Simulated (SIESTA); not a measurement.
Runs of SIESTA 5.4.2 on SiO2. It takes space group P3_221 (No. 154, trigonal). The conventional cell has a = 4.917 Å, b = 4.917 Å, c = 5.432 Å, α = 90.00°, β = 90.00°, γ = 120.00°. Si (site symmetry 2) is surrounded by 4 O at 1.61 to 1.62 Å. O (site symmetry 1) is surrounded by 2 Si at 1.61 to 1.62 Å. The cell comes from a database or a generator and needn't be the stable form of this composition.

```csv
task,level,potentials or basis,gap on the mesh (eV),pressure (GPa),largest force (eV/Å)
single point,PBE,"PseudoDojo 0.4 standard (PBE files), DZDP (energy shift 0.003 Ry)",(d),7.1,0.51
band structure,LDA,"PseudoDojo 0.4 standard (LDA files), DZP (energy shift 0.003 Ry)",5.88,(c),0.24
band structure,PBE,"PseudoDojo 0.4 standard (PBE files), DZP (energy shift 0.003 Ry)",6.03,7.7,0.66
single point,PBE,"PseudoDojo 0.4 standard (PBE files), TZP (energy shift 0.003 Ry)",(b),7.1,0.57
single point,PBE,"PseudoDojo 0.4 standard (PBE files), TZDP (energy shift 0.003 Ry)",6.06,7.5,0.48
single point,PBE,"PseudoDojo 0.4 standard (PBE files), SZP (energy shift 0.003 Ry)",6.94,15.6,1.12
single point,PBE,"PseudoDojo 0.4 standard (PBE files), DZP (energy shift 0.003 Ry)",6.03,7.7,0.66
single point,PBE,"PseudoDojo 0.4 standard (PBE files), SZ (energy shift 0.003 Ry)",5.59,31.0,1.43
band structure,PBEsol,"PseudoDojo 0.4 standard (PBEsol files), DZP (energy shift 0.003 Ry)",5.93,4.5,0.54
single point,PBE,"PseudoDojo 0.4 standard (PBE files), DZ (energy shift 0.003 Ry)",5.53,(a),1.15
```

Alike in all rows: no spin polarisation; cell as given; k mesh 6 × 6 × 5; smearing fermi-dirac 0.05 eV; grid cutoff 800 Ry; energy shift 0.003 Ry.

**Question.** Estimate the missing entries.

**Answer.** (a) 23.1; (b) 6.07; (c) -0.8; (d) 6.02.

Caveats: the basis of atomic orbitals isn't converged, which shifts pressures, moduli and gaps; an odd mesh through Γ misses points on the zone boundary, where band edges often lie (some runs); forces of over 1 eV/Å show positions far from the minimum, so gaps and moduli don't describe the material at rest (some runs); the basis has no polarisation orbitals (some runs); the pressure on the cell as given is tens of GPa (some runs).

Wall-clock times with 9 atoms in the input: LDA band structure, 97 s; PBEsol band structure, 1.7 min; PBE band structure, 1.7 min; PBE single point (7 runs), 37 s to 4.9 min each. They ran on one thread of Arm Neoverse V2 or Intel Xeon Platinum 8375C (Ice Lake). Launch command of the longest: `siesta < SiO2.fdf > SiO2.out 2>&1`. The times give a sense of scale, and aren't a controlled comparison. The hosts were shared with other jobs, which can slow a run.
